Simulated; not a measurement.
**SiGe: input, output and frames of a trajectory**

Method: DFT PBEsol, scalar-relativistic, plane waves, PAW. Cutoff 420 eV, shifted (0.5, 0.5, 0.5 steps) 2×2×2 k-points, Fermi–Dirac smearing of 0.1 eV. The mesh is coarse. No spin polarisation.

16 atoms, starting at 1.04 times the perfect crystal's volume (space group F-43m, the cell as given, not relaxed at this level); Nosé–Hoover thermostat at 1200 K, fixed cell; 63 steps of 6 fs. The run is short and not equilibrated. The time step is on the long side.

The run converged.

It took 96 s on 4 threads of Intel(R) Xeon(R) 6975P-C (Granite Rapids), on a shared host, peak memory 0.99 GiB.

Command:
```bash
dft run input.yaml --threads 4 --pin off --max-ram 5120MiB --backend cpu --events-out ev --progress --plain --runs-dir out
```

Input:
```yaml
crystal:
  lattice:
    - [5.6158658995, 0.0, 5.6158658995]
    - [5.6158658995, 5.6158658995, 0.0]
    - [0.0, 5.6158658995, 5.6158658995]
  atoms:
    - { symbol: Si, position: [0.0, 0.0, 0.0] }
    - { symbol: Si, position: [0.0, 0.5, 0.0] }
    - { symbol: Si, position: [0.5, 0.0, 0.0] }
    - { symbol: Si, position: [0.5, 0.5, 0.0] }
    - { symbol: Si, position: [0.0, 0.0, 0.5] }
    - { symbol: Si, position: [0.0, 0.5, 0.5] }
    - { symbol: Si, position: [0.5, 0.0, 0.5] }
    - { symbol: Si, position: [0.5, 0.5, 0.5] }
    - { symbol: Ge, position: [0.375, 0.375, 0.375] }
    - { symbol: Ge, position: [0.375, 0.875, 0.375] }
    - { symbol: Ge, position: [0.875, 0.375, 0.375] }
    - { symbol: Ge, position: [0.875, 0.875, 0.375] }
    - { symbol: Ge, position: [0.375, 0.375, 0.875] }
    - { symbol: Ge, position: [0.375, 0.875, 0.875] }
    - { symbol: Ge, position: [0.875, 0.375, 0.875] }
    - { symbol: Ge, position: [0.875, 0.875, 0.875] }
basis:
  ecutwfc: 420
kpoints:
  mp_grid: { grid: [2, 2, 2], shift: [0.5, 0.5, 0.5] }
hamiltonian:
  xc: pbesol
scf:
  occupations: { method: fermi_dirac, width: 0.1034 }
  lower_state_search: "off"
  convergence: { dr2_threshold: 1.0e-07 }
output:
  forces: true
  stress: true
md:
  timestep: 6.0
  n_steps: 63
  ensemble: nvt_nose_hoover
  temperature: 1200.0
  initial_velocities: maxwell_boltzmann
  seed: 86056
```

Output (its end):
```
...
SCF converged after 7 iterations
Free energy (F): -38996.761082 eV
Harris-Foulkes:  -38996.761082 eV  (|F-HF|=6.18e-9)
Internal energy: -38996.698562 eV  (E = F + TS)
E sigma→0 (E₀):  -38996.729822 eV
Entropy (-TS):   -0.062520 eV (-3.907 meV/atom)
Fermi energy:    7.265830 eV
--- Per-component energies (eV) ---
  E_band       = -1288.686862
  E_kinetic    = 1202.665910
  E_local      = -21444.970756  (includes V_loc(G=0)·N_el)
  E_nonlocal   = 3567.464755
  E_hartree    = 9398.593477
  E_xc         = -1031.847879
  E_vxc        = -885.485537  (∫ρ·V_xc dr)
  E_paw        = -19823.035636  (= ΣΔE_a)
  E_vpaw       = -2525.553013  (= ΣTr[D̂ρ^β])
  E_aug_tail   = 0.002493  (compensation charges beyond the density's cutoff)
  E_ewald      = -10873.166901
  E_core_change = 7.595975  (= ΣΔE_core)
  E_smearing   = -0.062520  (= −TS)
  E_closure    = 0.000000  (closes the sum)
  Σ components = -38996.761082   (vs F -38996.761082, Δ=0.00e0)
--- Forces (eV/Å), atoms counted from 1 ---
  atom   1  Si     1.16147545     0.04706002     1.71690750
  atom   2  Si     0.45089122     0.22392917    -0.81960483
  atom   3  Si     0.27860464     0.34444058    -0.40721494
  atom   4  Si     2.22090904    -0.16201502     0.80555795
  atom   5  Si    -1.07979896    -1.12897236    -1.49099140
  atom   6  Si     1.30027878    -1.23446683    -1.56277748
  atom   7  Si    -0.52163583    -1.18959507     1.10219291
  atom   8  Si    -0.63702612    -1.32626806     1.41697093
  atom   9  Ge    -0.89051057     1.93020086    -0.54198713
  atom  10  Ge     1.06828665     0.57993125     0.22323372
  atom  11  Ge     0.39325512     0.81217537     0.36070964
  atom  12  Ge     0.31371255     1.38607478     0.58665258
  atom  13  Ge    -0.94422636    -1.13903417    -0.63139085
  atom  14  Ge    -1.30975300     0.13519195    -1.46393298
  atom  15  Ge    -1.15223394     1.52248405     0.04904755
  atom  16  Ge    -0.65223290    -0.80112753     0.65663933
  max |Σ_I F_I| component: 1.25e-5 eV/Å
--- Stress (GPa, compression-positive) ---
       -2.064029      -1.267909      -2.729810
       -1.267909      -3.035169       0.290144
       -2.729810       0.290144      -2.087788
  P = ⅓ Tr σ = -2.3957 GPa (-23.957 kbar)
--- MD trajectory: 63 steps, t = 0.0 → 378.0 fs ---
  final state: T = 1262.4 K   F+E_penalty+E_count = -38996.76108158 eV   E_kin = 2.447670 eV
  conserved energy: peak-to-peak 9.123e-2 eV (5.702e-3 eV/atom) over 378.0 fs
```

Frames along the run (Å, eV/Å; dE is the potential energy from the first frame):

```xyz
16
Lattice="5.616 0.000 5.616 5.616 5.616 0.000 0.000 5.616 5.616" Properties=species:S:1:pos:R:3:forces:R:3 pbc="T T T" time_fs=0.00 dE_eV=0.0000 T_K=1200
Si    0.000    0.000    0.000    0.016    0.016    0.016
Si    2.808    2.808    0.000    0.016    0.016    0.016
Si    2.808    0.000    2.808    0.016    0.016    0.016
Si    5.616    2.808    2.808    0.016    0.016    0.016
Si    0.000    2.808    2.808    0.016    0.016    0.016
Si    2.808    5.616    2.808    0.016    0.016    0.016
Si    2.808    2.808    5.616    0.016    0.016    0.016
Si    5.616    5.616    5.616    0.016    0.016    0.016
Ge    4.212    4.212    4.212   -0.016   -0.016   -0.016
Ge    7.020    7.020    4.212   -0.016   -0.016   -0.016
Ge    7.020    4.212    7.020   -0.016   -0.016   -0.016
Ge    9.828    7.020    7.020   -0.016   -0.016   -0.016
Ge    4.212    7.020    7.020   -0.016   -0.016   -0.016
Ge    7.020    9.828    7.020   -0.016   -0.016   -0.016
Ge    7.020    7.020    9.828   -0.016   -0.016   -0.016
Ge    9.828    9.828    9.828   -0.016   -0.016   -0.016
16
Lattice="5.616 0.000 5.616 5.616 5.616 0.000 0.000 5.616 5.616" Properties=species:S:1:pos:R:3:forces:R:3 pbc="T T T" time_fs=30.00 dE_eV=1.6283 T_K=399
Si    0.136    0.250    0.026   -1.259   -1.468   -0.276
Si    2.785    2.762    0.044    0.405    0.052   -0.144
Si    2.957   -0.079    2.947   -1.864   -0.050   -0.426
Si    5.650    2.934    2.836   -0.718   -1.053   -1.691
Si   -0.019    2.624    2.927    0.139    1.586   -1.504
Si    2.779    5.651    2.838    0.684   -0.122   -0.297
Si    2.724    2.931    5.534   -0.024   -1.198    0.970
Si    5.583    5.591    5.549    0.008   -0.242    1.215
Ge    4.276    4.099    4.279   -0.863    1.515   -0.953
Ge    7.000    6.948    4.286    0.972   -0.019   -0.555
Ge    7.107    4.293    6.928   -0.978   -0.738    1.250
Ge    9.791    7.103    6.946   -0.401   -0.085    0.603
Ge    4.108    6.832    7.031    1.133    1.564   -0.124
Ge    7.005    9.897    6.990    0.377    0.860    0.487
Ge    6.982    7.167    9.747    1.009   -0.465    0.194
Ge    9.839    9.742    9.861    1.380   -0.136    1.251
16
Lattice="5.616 0.000 5.616 5.616 5.616 0.000 0.000 5.616 5.616" Properties=species:S:1:pos:R:3:forces:R:3 pbc="T T T" time_fs=60.00 dE_eV=1.3086 T_K=645
Si   -0.047    0.142   -0.055    0.555    0.801   -0.310
Si    2.852    2.733    0.052   -0.381    0.024    0.028
Si    2.706   -0.185    2.990    1.916    0.023    0.504
Si    5.499    2.793    2.481    0.572    0.791    1.558
Si    0.042    2.848    2.678    0.396   -0.709    1.050
Si    2.918    5.663    2.809   -0.512    0.221    0.463
Si    2.651    2.793    5.672    0.205    1.245   -0.947
Si    5.570    5.512    5.737    0.188    0.261   -1.377
Ge    4.247    4.131    4.242   -0.442   -0.297   -0.593
Ge    7.050    6.881    4.304   -1.532    0.938   -0.370
Ge    7.100    4.286    6.975    0.613   -0.544    0.846
Ge    9.721    7.166    6.939    1.010   -1.028    0.810
Ge    4.106    6.800    7.046   -0.728    0.049    0.463
Ge    7.017   10.042    7.001   -1.123   -1.094   -0.844
Ge    7.038    7.259    9.681   -0.368   -1.247   -0.159
Ge    9.985    9.657   10.010   -0.370    0.565   -1.124
16
Lattice="5.616 0.000 5.616 5.616 5.616 0.000 0.000 5.616 5.616" Properties=species:S:1:pos:R:3:forces:R:3 pbc="T T T" time_fs=90.00 dE_eV=1.0573 T_K=876
Si   -0.099    0.243   -0.196    0.827    0.530    0.754
Si    2.838    2.711    0.067   -0.111   -0.020    0.104
Si    2.844   -0.292    3.124   -0.175    0.631   -0.698
Si    5.475    2.840    2.474    0.447    0.282    0.839
Si    0.154    2.857    2.711   -0.625   -1.403    0.966
Si    2.935    5.724    2.876   -0.537   -0.258   -0.385
Si    2.650    2.910    5.608    0.077   -0.177   -0.052
Si    5.598    5.489    5.643   -0.383    0.028    0.216
Ge    4.167    4.148    4.135    0.572   -0.363    0.420
Ge    6.965    6.909    4.269    0.337    0.423   -0.244
Ge    7.161    4.243    7.102    0.348    0.710   -0.903
Ge    9.743    7.141    7.010    0.511    0.487   -0.528
Ge    4.047    6.777    7.102    0.298   -0.390   -0.081
Ge    6.929   10.102    6.943    0.061   -0.490    0.016
Ge    7.067    7.224    9.602   -0.828    0.023    0.357
Ge   10.107    9.608   10.056   -0.820   -0.012   -0.780
16
Lattice="5.616 0.000 5.616 5.616 5.616 0.000 0.000 5.616 5.616" Properties=species:S:1:pos:R:3:forces:R:3 pbc="T T T" time_fs=114.00 dE_eV=2.6181 T_K=207
Si    0.040    0.461   -0.156   -0.741   -1.930    0.490
Si    2.797    2.689    0.099    0.517   -0.027   -0.105
Si    2.995   -0.263    3.135   -1.721    0.196   -0.573
Si    5.586    2.981    2.678   -0.559   -1.171   -1.481
Si    0.100    2.593    2.931   -0.321    2.376   -2.673
Si    2.844    5.730    2.871    0.819   -0.276   -0.782
Si    2.654    3.020    5.514   -0.257   -1.218    0.930
Si    5.553    5.488    5.558   -0.053   -0.085    1.275
Ge    4.133    4.137    4.070    0.384    0.798    0.906
Ge    6.909    6.961    4.234    2.663   -2.046    1.812
Ge    7.250    4.253    7.147   -1.947   -0.733   -0.847
Ge    9.815    7.142    7.044   -0.848    0.764   -0.757
Ge    4.003    6.721    7.143    1.486    0.968   -0.648
Ge    6.841   10.102    6.875    1.237    0.142    0.613
Ge    7.026    7.186    9.560    0.178    1.207    0.913
Ge   10.139    9.567   10.022   -0.836    1.034    0.926
16
Lattice="5.616 0.000 5.616 5.616 5.616 0.000 0.000 5.616 5.616" Properties=species:S:1:pos:R:3:forces:R:3 pbc="T T T" time_fs=144.00 dE_eV=1.1370 T_K=1038
Si    0.045    0.314   -0.036   -0.844    0.060   -1.332
Si    2.860    2.660    0.102   -0.090    0.188   -0.415
Si    2.783   -0.204    3.015    0.415   -0.655   -0.007
Si    5.564    2.903    2.598   -0.724   -0.096   -0.181
Si    0.076    2.744    2.748    0.977    0.115    1.410
Si    2.889    5.711    2.710   -0.360    0.382    0.686
Si    2.632    2.889    5.594    0.535    0.376   -0.234
Si    5.508    5.461    5.727    0.813   -0.184   -0.720
Ge    4.131    4.187    4.083    0.246   -0.068    0.784
Ge    7.043    6.872    4.321   -1.072    0.177   -0.144
Ge    7.172    4.192    7.108   -0.809   -0.210   -0.872
Ge    9.817    7.211    6.996   -0.605   -0.168   -0.662
Ge    4.095    6.748    7.137    0.297    0.844    0.173
Ge    6.858   10.092    6.863    1.297   -1.186    1.253
Ge    6.998    7.229    9.603    0.762   -0.476    0.692
Ge   10.086    9.621   10.050   -0.839    0.902   -0.431
16
Lattice="5.616 0.000 5.616 5.616 5.616 0.000 0.000 5.616 5.616" Properties=species:S:1:pos:R:3:forces:R:3 pbc="T T T" time_fs=174.00 dE_eV=1.8867 T_K=773
Si   -0.118    0.140   -0.154    1.530    1.547    1.084
Si    2.911    2.676    0.018   -0.419    0.070    0.528
Si    2.669   -0.271    2.926    1.865    0.981    0.627
Si    5.424    2.835    2.498    1.537    1.392    2.253
Si    0.175    2.909    2.878   -0.880   -1.786    0.717
Si    2.862    5.772    2.700   -0.541   -0.351    0.154
Si    2.712    2.844    5.614   -0.168    0.939   -0.921
Si    5.625    5.421    5.738   -0.860    0.739   -0.926
Ge    4.154    4.245    4.178   -0.137   -0.143   -0.709
Ge    7.112    6.774    4.423   -1.021    1.165   -0.923
Ge    7.028    4.113    6.957    1.930    0.198    0.845
Ge    9.777    7.268    6.893    1.498   -0.962    1.519
Ge    4.219    6.845    7.116   -1.423   -1.480   -0.582
Ge    6.987    9.962    6.951   -1.518   -0.644   -1.134
Ge    7.036    7.235    9.714   -0.726   -0.842   -0.789
Ge    9.924    9.770   10.022   -0.667   -0.824   -1.743
16
Lattice="5.616 0.000 5.616 5.616 5.616 0.000 0.000 5.616 5.616" Properties=species:S:1:pos:R:3:forces:R:3 pbc="T T T" time_fs=204.00 dE_eV=2.0727 T_K=797
Si    0.018    0.251   -0.070   -0.375   -1.700    0.563
Si    2.861    2.716    0.036    0.350   -0.172   -0.268
Si    2.932   -0.095    2.868   -2.279    0.403   -1.184
Si    5.604    2.996    2.900   -0.179   -1.335   -1.294
Si    0.042    2.630    3.182   -0.367    1.165   -2.270
Si    2.698    5.733    2.715    0.679   -0.333   -0.918
Si    2.779    2.974    5.457   -0.150   -1.478    1.353
Si    5.578    5.509    5.570    0.237   -0.379    1.665
Ge    4.161    4.306    4.197   -0.741    0.934   -1.480
Ge    7.085    6.806    4.421    1.015    0.707   -1.089
Ge    7.052    4.071    6.886   -0.891    0.282    2.157
Ge    9.868    7.240    6.936   -0.308   -0.156    1.000
Ge    4.230    6.849    7.062    0.735    1.490    0.090
Ge    7.001    9.778    6.963   -0.255    1.753    0.048
Ge    7.015    7.157    9.762    0.254   -0.073   -0.027
Ge    9.728    9.854    9.857    2.275   -1.109    1.654
16
Lattice="5.616 0.000 5.616 5.616 5.616 0.000 0.000 5.616 5.616" Properties=species:S:1:pos:R:3:forces:R:3 pbc="T T T" time_fs=234.00 dE_eV=1.4520 T_K=1240
Si    0.100    0.009    0.151   -1.310    0.333   -1.676
Si    2.874    2.733    0.005   -0.169    0.250   -0.277
Si    2.714    0.118    2.619    0.615   -1.203    0.788
Si    5.717    2.916    3.025   -1.464    0.147   -1.339
Si   -0.124    2.634    2.977    1.848    1.849    1.264
Si    2.694    5.639    2.537    0.235    0.936    0.936
Si    2.851    2.810    5.585    0.354    0.756   -0.317
Si    5.584    5.520    5.729    0.659   -0.138   -1.048
Ge    4.097    4.443    4.072    0.418   -1.029    0.924
Ge    7.119    6.926    4.294   -1.078   -0.100    0.147
Ge    7.001    4.034    7.046   -0.820   -0.713   -0.032
Ge    9.934    7.158    7.075   -1.322   -1.618   -1.738
Ge    4.309    7.008    7.011    0.221    1.054    0.827
Ge    6.975    9.745    6.977    0.799   -0.372    0.755
Ge    7.020    7.025    9.814    0.673   -0.954    0.609
Ge    9.725    9.852    9.804    0.341    0.802    0.176
16
Lattice="5.616 0.000 5.616 5.616 5.616 0.000 0.000 5.616 5.616" Properties=species:S:1:pos:R:3:forces:R:3 pbc="T T T" time_fs=264.00 dE_eV=2.6722 T_K=761
Si   -0.116   -0.226    0.010    1.602    1.177    0.922
Si    2.849    2.789   -0.085   -0.455   -0.129    0.745
Si    2.612    0.068    2.593    1.896    0.882    0.500
Si    5.516    2.839    2.848    1.646    0.936    2.495
Si    0.008    2.973    2.979   -1.633   -3.060    1.372
Si    2.707    5.717    2.577   -0.964   -0.753    0.704
Si    2.979    2.789    5.649   -0.569    0.536   -0.968
Si    5.744    5.533    5.684   -0.845    0.756   -0.552
Ge    4.071    4.483    4.028    1.146   -1.331    1.638
Ge    7.071    7.051    4.178   -0.002   -0.108    1.096
Ge    6.897    3.971    7.199    2.594    2.025   -3.382
Ge    9.910    6.951    7.086    0.847    1.198   -0.747
Ge    4.415    7.274    7.003   -1.811   -2.853   -1.808
Ge    7.013    9.692    7.047   -0.219   -0.603   -0.758
Ge    7.083    6.805    9.919   -1.180    1.110   -0.342
Ge    9.762    9.926    9.778   -2.053    0.216   -0.914
16
Lattice="5.616 0.000 5.616 5.616 5.616 0.000 0.000 5.616 5.616" Properties=species:S:1:pos:R:3:forces:R:3 pbc="T T T" time_fs=288.00 dE_eV=2.1483 T_K=1131
Si   -0.072   -0.196   -0.021    0.589   -0.827    1.236
Si    2.736    2.826   -0.034    0.248    0.064   -0.320
Si    2.903    0.173    2.658   -1.312    0.624   -1.264
Si    5.580    2.876    3.065    0.912   -1.047   -0.641
Si   -0.085    2.809    3.158   -1.078    0.543   -2.930
Si    2.584    5.665    2.741    1.592   -0.797   -1.243
Si    2.980    2.885    5.517   -0.421   -1.143    1.036
Si    5.725    5.685    5.515   -0.422   -0.410    1.116
Ge    4.140    4.412    4.125    0.174    0.433    0.402
Ge    7.028    7.138    4.170    2.254   -1.198    0.840
Ge    6.960    4.037    7.109   -0.966    0.530   -0.238
Ge    9.930    6.844    7.031   -0.698    1.714    0.383
Ge    4.390    7.311    6.904    0.004   -1.064    0.333
Ge    7.050    9.595    7.068    0.239    1.164    0.023
Ge    7.049    6.707    9.994   -0.937    2.559    0.187
Ge    9.655   10.014    9.705   -0.177   -1.145    1.079
16
Lattice="5.616 0.000 5.616 5.616 5.616 0.000 0.000 5.616 5.616" Properties=species:S:1:pos:R:3:forces:R:3 pbc="T T T" time_fs=318.00 dE_eV=2.6205 T_K=1044
Si    0.100   -0.329    0.238   -1.602    0.447   -1.377
Si    2.670    2.875   -0.065    0.422    0.019   -0.439
Si    2.959    0.406    2.519   -1.636   -1.690    0.973
Si    5.868    2.753    3.217   -1.720    0.951   -1.909
Si   -0.386    2.661    2.811    2.108    2.156    1.193
Si    2.760    5.459    2.751   -0.088    0.886    0.538
Si    2.902    2.764    5.596    0.776    0.282    0.484
Si    5.638    5.778    5.550    1.222   -0.660    0.029
Ge    4.259    4.330    4.293    0.026   -0.863   -0.511
Ge    7.139    7.157    4.208   -1.290   -0.349   -1.520
Ge    6.946    4.192    6.949   -1.552   -0.285    0.916
Ge    9.887    6.862    6.978   -1.044   -1.098   -0.587
Ge    4.350    7.259    6.788    0.673    1.339    0.951
Ge    7.128    9.575    7.108    0.866    0.558    1.371
Ge    6.940    6.804   10.079    1.411   -1.207   -0.300
Ge    9.491   10.018    9.697    1.428   -0.484    0.190
16
Lattice="5.616 0.000 5.616 5.616 5.616 0.000 0.000 5.616 5.616" Properties=species:S:1:pos:R:3:forces:R:3 pbc="T T T" time_fs=348.00 dE_eV=2.6434 T_K=1166
Si   -0.106   -0.431    0.193    0.700    0.675   -0.850
Si    2.688    2.906   -0.173   -0.614   -0.289    1.304
Si    2.629    0.277    2.515    2.236    0.595    0.402
Si    5.755    2.738    2.904   -0.466   -0.519    1.121
Si   -0.231    3.013    2.595   -0.207   -1.502    1.296
Si    2.931    5.448    2.869   -1.500    0.228    0.573
Si    2.948    2.686    5.768   -0.440    0.995   -1.631
Si    5.779    5.761    5.583   -1.020    1.361   -1.416
Ge    4.388    4.171    4.414   -0.259   -0.111   -0.898
Ge    7.152    7.149    4.121   -1.665    1.231    0.003
Ge    6.797    4.308    6.899    2.678   -0.904    1.352
Ge    9.758    6.798    6.920    1.286   -0.511    1.797
Ge    4.365    7.313    6.787   -0.770   -0.412    0.594
Ge    7.284    9.643    7.269   -1.353   -0.393   -1.073
Ge    6.954    6.836   10.111    0.085   -1.028   -1.359
Ge    9.487    9.967    9.720    1.309    0.584   -1.214
16
Lattice="5.616 0.000 5.616 5.616 5.616 0.000 0.000 5.616 5.616" Properties=species:S:1:pos:R:3:forces:R:3 pbc="T T T" time_fs=378.00 dE_eV=2.7122 T_K=1262
Si   -0.170   -0.302   -0.079    1.161    0.047    1.717
Si    2.588    2.902   -0.001    0.451    0.224   -0.820
Si    2.824    0.278    2.671    0.279    0.344   -0.407
Si    5.556    2.698    2.835    2.221   -0.162    0.806
Si   -0.066    3.051    2.787   -1.080   -1.129   -1.491
Si    2.754    5.493    3.103    1.300   -1.234   -1.563
Si    2.914    2.789    5.620   -0.522   -1.190    1.102
Si    5.715    5.942    5.365   -0.637   -1.326    1.417
Ge    4.495    4.002    4.436   -0.891    1.930   -0.542
Ge    6.994    7.276    3.992    1.068    0.580    0.223
Ge    6.889    4.379    6.962    0.393    0.812    0.361
Ge    9.718    6.674    7.017    0.314    1.386    0.587
Ge    4.286    7.326    6.834   -0.944   -1.139   -0.631
Ge    7.309    9.658    7.336   -1.310    0.135   -1.464
Ge    6.988    6.749   10.017   -1.152    1.522    0.049
Ge    9.614    9.945    9.627   -0.652   -0.801    0.657
```